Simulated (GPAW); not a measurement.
# Sb (P-1) in GPAW: settings compared

The runs below take Sb through relaxation of cell and atoms, single point, with PBE+D3(BJ)+ATM, MS2.

Everything below comes from runs of GPAW 26.7.0. Logs are shortened: lines on timing, memory, paths and dates and some standing lists are left out, and cuts for length are marked. The log counts tension as positive stress, the text compression.

## Step 1: The cell of the first run

The typed cell holds 1 atom: a = 3.459 Å, b = 3.554 Å, c = 3.342 Å, α = 58.62°, β = 55.56°, γ = 54.87°.

This isn't the form of Sb at room conditions, which is rhombohedral.

## Step 2: Relaxation of cell and atoms, PBE+D3(BJ)+ATM, target pressure 5 GPa, at which the enthalpy is minimised (cell sheared at random, sigma 0.03, atoms nudged by 0.01 Å)

Input file run.py:

```python
from ase.calculators.mixing import SumCalculator
from ase.filters import FrechetCellFilter
from ase.io import read, write
from ase.optimize import BFGS
from ase.units import Bohr, GPa
from dftd3.ase import DFTD3
from gpaw import GPAW, PW
from gpaw.elf import elf_from_dft_calculation

atoms = read('Sb.xyz')

calc = GPAW(mode=PW(600),
            xc='PBE',
            kpts={'size': (9, 8, 9), 'gamma': True},
            occupations={'name': 'fermi-dirac', 'width': 0.05},
            nbands=15,
            convergence={'density': 1e-05, 'energy': 1e-05},
            maxiter=75,
            symmetry={'tolerance': 0.001},
            txt='gpaw.txt')
atoms.calc = SumCalculator([calc, DFTD3(damping='d3bj', params_tweaks=dict(method='pbe', atm=True))])
opt = BFGS(FrechetCellFilter(atoms, scalar_pressure=5 * GPa), trajectory='relax.traj', logfile='-')
done = opt.run(fmax=0.02, steps=60)
calc.write('gs.gpw')
write('result.traj', atoms)
print('Converged:', done)
print('Cell:', atoms.cell.cellpar().round(4))
print('Volume:', round(atoms.get_volume(), 4))
print(atoms.get_scaled_positions().round(5))

# fields on the real-space grid
write('density.cube', atoms, data=calc.get_pseudo_density() * Bohr**3)
write('potential.cube', atoms, data=calc.get_electrostatic_potential())
write('elf.cube', atoms, data=elf_from_dft_calculation(calc).data)
```

Input file Sb.xyz:

```xyz
1
Lattice="0.1733647600 2.3885337500 2.4958692300 2.4173055400 0.0646925500 2.6045414300 2.3204533900 2.4003538000 0.1615447000" Properties=species:S:1:pos:R:3 pbc="T T T"
Sb     0.0000000000      0.0000000000      0.0000000000
```

Potentials or basis: GPAW PAW data sets (gpaw-data 1.2.1), pw.

Run with:

```console
$ OMP_NUM_THREADS=1 python run.py
```

gpaw.txt:

```text
__  _  _
 | _ |_)|_||  |
 |__||  | ||/\| - 26.7.0

Input parameters:
  mode=PW(ecut=600.0),
  convergence={'density': 1e-05, 'energy': 1e-05},
  kpts=MonkhorstPack(size=(9, 8, 9), gamma=True),
  maxiter=75,
  nbands=15,
  occupations=Occupations(name='fermi-dirac', width=0.05),
  symmetry=Symmetry(tolerance=0.001),
  xc=XC(name='PBE')

Diagonalizing LCAO Hamiltonian
Converting LCAO to pw mode

       Sb

Atoms  # Å, Bohr magnetons
|   | symbol |        x |        y |        z |    initial magnetic moments |
|---|--------|----------|----------|----------|-----------------------------|
| 0 |     Sb | 0.000000 | 0.000000 | 0.000000 | ( 0.0000,  0.0000,  0.0000) |

Unit cell  # Å
| periodic |        x |        y |        z |  lengths |    angles |
|----------|----------|----------|----------|----------|-----------|
|      yes | 0.173365 | 2.388534 | 2.495869 | 3.458976 | 58.622520 |
|      yes | 2.417306 | 0.064693 | 2.604541 | 3.554038 | 55.558726 |
|      yes | 2.320453 | 2.400354 | 0.161545 | 3.342499 | 54.868886 |

Number of symmetries: 2
Symmetry operations  # r_c * U_cc + t_c -> r_c
|   | kind |            matrix            |
|---|------|------------------------------|
| 0 |  E   |  1, 0, 0,  0, 1, 0,  0, 0, 1 |
| 1 |  i   | -1, 0, 0,  0,-1, 0,  0, 0,-1 |

BZ-sampling:
  Number of BZ points: 648
  Number of IBZ points: 325

  Monkhorst-Pack size: [9, 8, 9]
  Monkhorst-Pack shift: [0.0, 0.0625, 0.0]

K-points  # in reciprocal-cell coordinates
|     |                                coordinates |     weight |
|-----|--------------------------------------------|------------|
|   0 | (  0.00000000,   0.00000000,   0.00000000) | 0.00154321 |
|   1 | (  0.00000000,   0.00000000,   0.11111111) | 0.00308642 |
|   2 | (  0.00000000,   0.00000000,   0.22222222) | 0.00308642 |
|   3 | (  0.00000000,   0.00000000,   0.33333333) | 0.00308642 |
|   4 | (  0.00000000,   0.00000000,   0.44444444) | 0.00308642 |
|   5 | (  0.00000000,   0.12500000,  -0.44444444) | 0.00308642 |
|   6 | (  0.00000000,   0.12500000,  -0.33333333) | 0.00308642 |
|   7 | (  0.00000000,   0.12500000,  -0.22222222) | 0.00308642 |
|   8 | (  0.00000000,   0.12500000,  -0.11111111) | 0.00308642 |
|   9 | (  0.00000000,   0.12500000,   0.00000000) | 0.00308642 |
| ... |                                            |            |
| 324 | (  0.44444444,   0.50000000,   0.44444444) | 0.00308642 |
[... 137 lines left out ...]
Stress tensor  # eV/Ang^3
|         x |         y |         z |
|-----------|-----------|-----------|
| -0.019135 |  0.004085 |  0.000547 |
|  0.004085 | -0.007152 |  0.001432 |
|  0.000547 |  0.001432 | -0.021760 |

Forces  # eV/Ang
|       x |       y |       z |
|---------|---------|---------|
| 0.00000 | 0.00000 | 0.00000 |  # Sb   0

Interpolating wave functions to new cell

       Sb

Atoms  # Å, Bohr magnetons
|   | symbol |         x |         y |        z |    initial magnetic moments |
|---|--------|-----------|-----------|----------|-----------------------------|
| 0 |     Sb | -0.000000 | -0.000000 | 0.000000 | ( 0.0000,  0.0000,  0.0000) |

Unit cell  # Å
| periodic |        x |        y |        z |  lengths |    angles |
|----------|----------|----------|----------|----------|-----------|
|      yes | 0.167495 | 2.349342 | 2.469009 | 3.412253 | 58.652811 |
|      yes | 2.389594 | 0.058640 | 2.577528 | 3.515288 | 55.782724 |
|      yes | 2.290616 | 2.358981 | 0.158323 | 3.291926 | 54.872363 |

Number of symmetries: 2
Symmetry operations  # r_c * U_cc + t_c -> r_c
|   | kind |            matrix            |
|---|------|------------------------------|
| 0 |  E   |  1, 0, 0,  0, 1, 0,  0, 0, 1 |
| 1 |  i   | -1, 0, 0,  0,-1, 0,  0, 0,-1 |

BZ-sampling:
  Number of BZ points: 648
  Number of IBZ points: 325

  Monkhorst-Pack size: [9, 8, 9]
  Monkhorst-Pack shift: [0.0, 0.0625, 0.0]

K-points  # in reciprocal-cell coordinates
|     |                                coordinates |     weight |
|-----|--------------------------------------------|------------|
|   0 | (  0.00000000,   0.00000000,   0.00000000) | 0.00154321 |
|   1 | (  0.00000000,   0.00000000,   0.11111111) | 0.00308642 |
|   2 | (  0.00000000,   0.00000000,   0.22222222) | 0.00308642 |
|   3 | (  0.00000000,   0.00000000,   0.33333333) | 0.00308642 |
|   4 | (  0.00000000,   0.00000000,   0.44444444) | 0.00308642 |
|   5 | (  0.00000000,   0.12500000,  -0.44444444) | 0.00308642 |
|   6 | (  0.00000000,   0.12500000,  -0.33333333) | 0.00308642 |
|   7 | (  0.00000000,   0.12500000,  -0.22222222) | 0.00308642 |
|   8 | (  0.00000000,   0.12500000,  -0.11111111) | 0.00308642 |
|   9 | (  0.00000000,   0.12500000,   0.00000000) | 0.00308642 |
| ... |                                            |            |
| 324 | (  0.44444444,   0.50000000,   0.44444444) | 0.00308642 |
[... 134 lines left out ...]
No gap
No difference between direct/indirect transitions

Stress tensor  # eV/Ang^3
|         x |         y |         z |
|-----------|-----------|-----------|
| -0.038898 |  0.005086 |  0.001565 |
|  0.005086 | -0.022886 |  0.003533 |
|  0.001565 |  0.003533 | -0.038654 |

Forces  # eV/Ang
|       x |       y |       z |
|---------|---------|---------|
| 0.00000 | 0.00000 | 0.00000 |  # Sb   0

Interpolating wave functions to new cell

       Sb

Atoms  # Å, Bohr magnetons
|   | symbol |         x |        y |        z |    initial magnetic moments |
|---|--------|-----------|----------|----------|-----------------------------|
| 0 |     Sb | -0.000000 | 0.000000 | 0.000000 | ( 0.0000,  0.0000,  0.0000) |

Unit cell  # Å
| periodic |        x |        y |        z |  lengths |    angles |
|----------|----------|----------|----------|----------|-----------|
|      yes | 0.154092 | 2.288941 | 2.437724 | 3.347461 | 58.790519 |
|      yes | 2.362812 | 0.040897 | 2.549187 | 3.476048 | 56.447056 |
|      yes | 2.258108 | 2.296201 | 0.148056 | 3.223897 | 55.013121 |

Number of symmetries: 2
Symmetry operations  # r_c * U_cc + t_c -> r_c
|   | kind |            matrix            |
|---|------|------------------------------|
| 0 |  E   |  1, 0, 0,  0, 1, 0,  0, 0, 1 |
| 1 |  i   | -1, 0, 0,  0,-1, 0,  0, 0,-1 |

BZ-sampling:
  Number of BZ points: 648
  Number of IBZ points: 325

  Monkhorst-Pack size: [9, 8, 9]
  Monkhorst-Pack shift: [0.0, 0.0625, 0.0]

K-points  # in reciprocal-cell coordinates
|     |                                coordinates |     weight |
|-----|--------------------------------------------|------------|
|   0 | (  0.00000000,   0.00000000,   0.00000000) | 0.00154321 |
|   1 | (  0.00000000,   0.00000000,   0.11111111) | 0.00308642 |
|   2 | (  0.00000000,   0.00000000,   0.22222222) | 0.00308642 |
|   3 | (  0.00000000,   0.00000000,   0.33333333) | 0.00308642 |
|   4 | (  0.00000000,   0.00000000,   0.44444444) | 0.00308642 |
|   5 | (  0.00000000,   0.12500000,  -0.44444444) | 0.00308642 |
|   6 | (  0.00000000,   0.12500000,  -0.33333333) | 0.00308642 |
|   7 | (  0.00000000,   0.12500000,  -0.22222222) | 0.00308642 |
|   8 | (  0.00000000,   0.12500000,  -0.11111111) | 0.00308642 |
|   9 | (  0.00000000,   0.12500000,   0.00000000) | 0.00308642 |
| ... |                                            |            |
| 324 | (  0.44444444,   0.50000000,   0.44444444) | 0.00308642 |
[... 134 lines left out ...]
No gap
No difference between direct/indirect transitions

Stress tensor  # eV/Ang^3
|         x |         y |         z |
|-----------|-----------|-----------|
| -0.064054 |  0.003485 |  0.005175 |
|  0.003485 | -0.044641 |  0.007056 |
|  0.005175 |  0.007056 | -0.061656 |

Forces  # eV/Ang
|       x |       y |       z |
|---------|---------|---------|
| 0.00000 | 0.00000 | 0.00000 |  # Sb   0

Interpolating wave functions to new cell

       Sb

Atoms  # Å, Bohr magnetons
|   | symbol |         x |        y |        z |    initial magnetic moments |
|---|--------|-----------|----------|----------|-----------------------------|
| 0 |     Sb | -0.000000 | 0.000000 | 0.000000 | ( 0.0000,  0.0000,  0.0000) |

Unit cell  # Å
| periodic |        x |        y |        z |  lengths |    angles |
|----------|----------|----------|----------|----------|-----------|
|      yes | 0.145913 | 2.266855 | 2.434306 | 3.329529 | 58.950459 |
|      yes | 2.363064 | 0.029245 | 2.548281 | 3.475437 | 56.972615 |
|      yes | 2.258601 | 2.276752 | 0.137432 | 3.209948 | 55.137629 |

Number of symmetries: 2
Symmetry operations  # r_c * U_cc + t_c -> r_c
|   | kind |            matrix            |
|---|------|------------------------------|
| 0 |  E   |  1, 0, 0,  0, 1, 0,  0, 0, 1 |
| 1 |  i   | -1, 0, 0,  0,-1, 0,  0, 0,-1 |

BZ-sampling:
  Number of BZ points: 648
  Number of IBZ points: 325

  Monkhorst-Pack size: [9, 8, 9]
  Monkhorst-Pack shift: [0.0, 0.0625, 0.0]

K-points  # in reciprocal-cell coordinates
|     |                                coordinates |     weight |
|-----|--------------------------------------------|------------|
|   0 | (  0.00000000,   0.00000000,   0.00000000) | 0.00154321 |
|   1 | (  0.00000000,   0.00000000,   0.11111111) | 0.00308642 |
|   2 | (  0.00000000,   0.00000000,   0.22222222) | 0.00308642 |
|   3 | (  0.00000000,   0.00000000,   0.33333333) | 0.00308642 |
|   4 | (  0.00000000,   0.00000000,   0.44444444) | 0.00308642 |
|   5 | (  0.00000000,   0.12500000,  -0.44444444) | 0.00308642 |
|   6 | (  0.00000000,   0.12500000,  -0.33333333) | 0.00308642 |
|   7 | (  0.00000000,   0.12500000,  -0.22222222) | 0.00308642 |
|   8 | (  0.00000000,   0.12500000,  -0.11111111) | 0.00308642 |
|   9 | (  0.00000000,   0.12500000,   0.00000000) | 0.00308642 |
| ... |                                            |            |
| 324 | (  0.44444444,   0.50000000,   0.44444444) | 0.00308642 |
[... 720 lines left out ...]
Stress tensor  # eV/Ang^3
|         x |         y |         z |
|-----------|-----------|-----------|
| -0.048063 | -0.018708 |  0.006943 |
| -0.018708 | -0.054154 | -0.018507 |
|  0.006943 | -0.018507 | -0.067906 |

Forces  # eV/Ang
|       x |       y |       z |
|---------|---------|---------|
| 0.00000 | 0.00000 | 0.00000 |  # Sb   0

Interpolating wave functions to new cell

       Sb

Atoms  # Å, Bohr magnetons
|   | symbol |         x |         y |        z |    initial magnetic moments |
|---|--------|-----------|-----------|----------|-----------------------------|
| 0 |     Sb | -0.000000 | -0.000000 | 0.000000 | ( 0.0000,  0.0000,  0.0000) |

Unit cell  # Å
| periodic |        x |         y |        z |  lengths |    angles |
|----------|----------|-----------|----------|----------|-----------|
|      yes | 0.058578 |  2.061602 | 2.563246 | 3.289964 | 59.869508 |
|      yes | 2.405187 | -0.050795 | 2.643232 | 3.574098 | 64.009172 |
|      yes | 2.373416 |  2.108369 | 0.035768 | 3.174839 | 54.600845 |

Number of symmetries: 2
Symmetry operations  # r_c * U_cc + t_c -> r_c
|   | kind |            matrix            |
|---|------|------------------------------|
| 0 |  E   |  1, 0, 0,  0, 1, 0,  0, 0, 1 |
| 1 |  i   | -1, 0, 0,  0,-1, 0,  0, 0,-1 |

BZ-sampling:
  Number of BZ points: 648
  Number of IBZ points: 325

  Monkhorst-Pack size: [9, 8, 9]
  Monkhorst-Pack shift: [0.0, 0.0625, 0.0]

K-points  # in reciprocal-cell coordinates
|     |                                coordinates |     weight |
|-----|--------------------------------------------|------------|
|   0 | (  0.00000000,   0.00000000,   0.00000000) | 0.00154321 |
|   1 | (  0.00000000,   0.00000000,   0.11111111) | 0.00308642 |
|   2 | (  0.00000000,   0.00000000,   0.22222222) | 0.00308642 |
|   3 | (  0.00000000,   0.00000000,   0.33333333) | 0.00308642 |
|   4 | (  0.00000000,   0.00000000,   0.44444444) | 0.00308642 |
|   5 | (  0.00000000,   0.12500000,  -0.44444444) | 0.00308642 |
|   6 | (  0.00000000,   0.12500000,  -0.33333333) | 0.00308642 |
|   7 | (  0.00000000,   0.12500000,  -0.22222222) | 0.00308642 |
|   8 | (  0.00000000,   0.12500000,  -0.11111111) | 0.00308642 |
|   9 | (  0.00000000,   0.12500000,   0.00000000) | 0.00308642 |
| ... |                                            |            |
| 324 | (  0.44444444,   0.50000000,   0.44444444) | 0.00308642 |
[... 2053 lines left out ...]
|------------|---------------|-----------|
|          0 |       -19.986 |     2.000 |
|          1 |       -19.968 |     2.000 |
|          2 |       -19.956 |     2.000 |
|          3 |       -19.883 |     2.000 |
|          4 |       -19.863 |     2.000 |
|          5 |        -4.275 |     2.000 |
|          6 |        15.369 |     0.000 |
|          7 |        15.520 |     0.000 |
|          8 |        15.953 |     0.000 |
|          9 |        20.500 |     0.000 |
|         10 |        21.124 |     0.000 |
|         11 |        21.165 |     0.000 |
|         12 |        21.305 |     0.000 |
|         13 |        21.469 |     0.000 |
|         14 |        21.917 |     0.000 |

No gap
No difference between direct/indirect transitions

Stress tensor  # eV/Ang^3
|         x |         y |         z |
|-----------|-----------|-----------|
| -0.051903 | -0.000372 | -0.000236 |
| -0.000372 | -0.051613 | -0.000030 |
| -0.000236 | -0.000030 | -0.051760 |

Forces  # eV/Ang
|       x |       y |       z |
|---------|---------|---------|
| 0.00000 | 0.00000 | 0.00000 |  # Sb   0

# Writing to gs.gpw (mode='')
```

Run time: 24 min. Hardware: 1 thread of Intel Xeon Platinum 8259CL at 2.50GHz (Skylake/Cascade Lake), shared host; peak memory 0.41 GiB.

Results:

```
Free energy                                            : -4.6748 eV
Relaxed volume                                         : 24.42 Å³/atom
Relaxed cell                                           : a = 3.140 Å, b = 3.547 Å, c = 3.129 Å, α = 56.88°, β = 72.73°, γ = 56.75°
Space group after relaxing (to 0.05 Å)                 : C2/m (No. 12)
Energy change on relaxing (the enthalpy is what falls) : -86.6 meV/atom
Ionic steps                                            : 18
Pressure after relaxing                                : 5.0 GPa
Band gap on the k mesh                                 : none (metal or under the smearing width)
Dispersion energy per atom                             : -0.545 eV
```

Step by step:
```tsv
step	energy change (eV)	largest force (eV/Å)	pressure (GPa)	volume (Å³)
1	0.0000	0.0000	-0.29	26.53
2	0.0040	0.0000	2.29	25.55
3	0.0250	0.0000	5.74	24.47
4	0.0231	0.0000	5.92	24.40
5	0.0125	0.0000	8.55	23.78
6	0.0551	0.0000	9.88	24.05
7	-0.0122	0.0000	5.86	24.86
8	-0.0309	0.0000	1.54	25.74
9	-0.0569	0.0000	3.82	25.04
10	-0.0511	0.0000	4.94	24.73
11	-0.0463	0.0000	7.72	23.83
12	-0.0047	0.0000	10.54	23.07
13	-0.0697	0.0000	6.50	24.04
14	-0.0787	0.0000	5.79	24.21
15	-0.0856	0.0000	5.04	24.39
16	-0.0869	0.0000	4.92	24.43
17	-0.0871	0.0000	4.90	24.43
18	-0.0866	0.0000	4.96	24.42
```

Final structure:
```
Sb
1.0
    -0.07465    1.79833    2.57334
     2.50519   -0.09099    2.50961
     2.54826    1.81555   -0.06100
Sb
1
Direct
  0.00000 0.00000 0.00000
```

Caveat: the real-space grid changes only in steps as the cell moves; pairwise dispersion overbinds metals, which lowers pressure and volume. The run has no spin-orbit coupling, so splittings on Sb are missing.

## Step 3: Single point, MS2 (cell sheared at random, sigma 0.03, atoms nudged by 0.01 Å)

Input file run.py:

```python
from ase.dft.bandgap import bandgap
from ase.io import read, write
from ase.units import GPa
from gpaw import GPAW, PW

atoms = read('POSCAR')

calc = GPAW(mode=PW(600),
            xc='MGGA_X_MS2+GGA_C_REGTPSS',
            kpts={'size': (10, 10, 10), 'gamma': True},
            occupations={'name': 'fermi-dirac', 'width': 0.05},
            nbands=15,
            convergence={'density': 1e-05, 'energy': 1e-05},
            maxiter=150,
            txt='gpaw.txt')
atoms.calc = calc
energy = atoms.get_potential_energy()
forces = atoms.get_forces()
stress = atoms.get_stress()
calc.write('gs.gpw')
write('result.traj', atoms)
print(f'Energy: {energy:.6f} eV')
print('Forces (eV/A):')
print(forces.round(4))
print('Stress (GPa):', (stress / GPa).round(3))
print('Fermi level:', round(calc.get_fermi_level(), 4), 'eV')
print(f'Gap: {bandgap(calc)[0]:.4f} eV, direct: {bandgap(calc, direct=True)[0]:.4f} eV')
```

Input file POSCAR:

```
Sb
1.0
    0.1733647600      2.3885337500      2.4958692300
    2.4173055400      0.0646925500      2.6045414300
    2.3204533900      2.4003538000      0.1615447000
Sb
1
Direct
    0.0000000000      0.0000000000      0.0000000000
```

Potentials or basis: GPAW PAW data sets (gpaw-data 1.2.1), pw.

Run with:

```console
$ OMP_NUM_THREADS=1 python run.py
```

It took 8.5 min on 1 thread of Intel Xeon Platinum 8375C at 2.90GHz (Ice Lake), shared host; peak memory 0.4 GiB.

Results (log left out):

* Free energy: 2.7255 eV
* Pressure: -1.5 GPa
* Band gap on the k mesh: none (metal or under the smearing width)

Stress tensor (GPa, compression positive):
```
-2.27 -0.79 -0.52
-0.79 -1.93 -0.52
-0.52 -0.52 -0.41
```

Levels at points of the mesh, in eV from the Fermi level:
| k point | band 6 | band 7 | band 8 | band 9 | band 10 | band 11 |
| --- | --- | --- | --- | --- | --- | --- |
| (0.00, 0.00, 0.00) | -13.11 | 4.17 | 5.44 | 6.72 | 8.80 | 10.18 |
| (0.00, 0.00, 0.50) | -8.63 | -5.95 | 2.32 | 4.06 | 6.83 | 9.16 |
| (0.00, 0.50, 0.00) | -9.40 | -6.10 | 3.60 | 4.60 | 8.41 | 9.16 |
| (0.00, 0.50, 0.50) | -6.82 | -4.82 | -0.27 | 0.23 | 3.67 | 4.32 |
| (0.50, 0.00, 0.00) | -8.47 | -5.92 | 2.52 | 3.71 | 7.22 | 8.80 |
| (0.50, 0.00, 0.50) | -7.48 | -5.09 | -0.90 | 1.89 | 3.26 | 5.80 |
| (0.50, 0.50, 0.00) | -7.89 | -5.45 | 0.59 | 1.39 | 4.56 | 5.32 |
| (0.50, 0.50, 0.50) | -9.93 | -6.13 | 4.21 | 5.16 | 9.32 | 9.47 |

Caveat: the PAW data sets were made with another functional, which shifts forces and pressure a little.
